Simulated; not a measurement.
GdS, space group Fm-3m: an equation of state with a fit, run with the DFT code, driven from Python.

`eos_gds.py`:
```python
'''Bulk modulus of GdS from an E(V) curve.'''

from dataclasses import dataclass

import dft as az
import numpy as np
from pymatgen.analysis.eos import EOS


@dataclass(frozen=True)
class Options:
    xc: str = 'pbesol'
    vdw: str = 'd3bjatm'
    occupations: str = 'Fermi-Dirac'
    smearing_width: float = 0.05
    ecut: int = 500
    kgrid: tuple[int, ...] = (9, 9, 9)


settings = Options()

VECTORS = np.array([
    [0.0, 2.795598, 2.795598],
    [2.795598, 0.0, 2.795598],
    [2.795598, 2.795598, 0.0],
])
SITES = [
    ('Gd', (0.0, 0.0, 0.0), 4.9),
    ('S', (0.5, 0.5, 0.5), 0.0),
]


def on_lattice(cell):
    crystal = az.Crystal(lattice=az.Lattice.of(cell))
    for symbol, position, moment in SITES:
        crystal = crystal.atom(symbol, position, moment=moment or None)
    return crystal

# scale the volume, keep shape and fractions
volumes, energies = [], []
for scale in np.linspace(0.88, 1.12, 7):
    cell = VECTORS * scale ** (1 / 3)
    job = (
        on_lattice(cell).calculation()
        .hubbard('Gd', 'f', u=6.9, j=0.9)
        .spin('collinear')
        .functional(settings.xc, dispersion=settings.vdw)
        .pseudopotentials('paw')
        .occupations(settings.occupations, width=settings.smearing_width)
        .basis(settings.ecut)
        .kpoints(*settings.kgrid)
    )
    summary = job.run(threads=1, pin='off').report
    volumes.append(abs(np.linalg.det(cell)) / len(SITES))
    energies.append(summary['free_energy_ev'] / len(SITES))
    print(f'V = {volumes[-1]:8.4f} A^3/atom  F = {energies[-1]:.5f} eV/atom')

for form in ['pourier_tarantola', 'murnaghan', 'birch_murnaghan']:
    fit = EOS(eos_name=form).fit(volumes, energies)
    print(f'{form:18s} V0 {fit.v0:8.4f} A^3/atom  B0 {fit.b0_GPa:7.1f} GPa  B1 {fit.b1:5.2f}')
```

Its results, one of them left out:

| V (Å³/atom) | F less the lowest row shown (meV/atom) |
| --- | --- |
| 19.227 | 25.60 |
| 20.101 | 0.00 |
| 20.975 | 2.50 |
| 21.849 | 27.35 |
| 22.723 | 69.95 |
| 23.597 | 126.61 |
| 24.470 | ? |

What is the missing energy at 24.470 Å³ an atom?

A third-order Birch-Murnaghan fit, E = E0 + (9 V0 B0 / 16) [(t - 1)³ B' + (t - 1)² (6 - 4t)] with t = (V0/V)^(2/3), through the 6 rows shown gives V0 = 20.442 Å³, B0 = 109.7 GPa, B' = 4.40 and E0 = -2.03 meV. At V = 24.470 Å³, t = 0.88700, and the fit extrapolates to 194.44 meV. The run gave 194.31 meV, a miss of 0.13 meV.

Caveats:
- Open f shells: with a Hubbard U, without spin-orbit coupling; the state reached hangs on the start and needn't be the lowest.
- Dispersion corrections can be off by several per cent in the lattices of metals, and by several GPa in the pressure at a fixed cell.
- The mesh is modest for a metal, so energies can be off by several to tens of meV an atom and pressures by half a GPa or more; differences at equal mesh fare better.
- This cell is a computed structure, which may not be the phase found in nature.
- Wall time of the script: 48 s on 1 thread of Intel(R) Xeon(R) Processor @ 2.30GHz (shared host), peak memory 0.71 GiB.
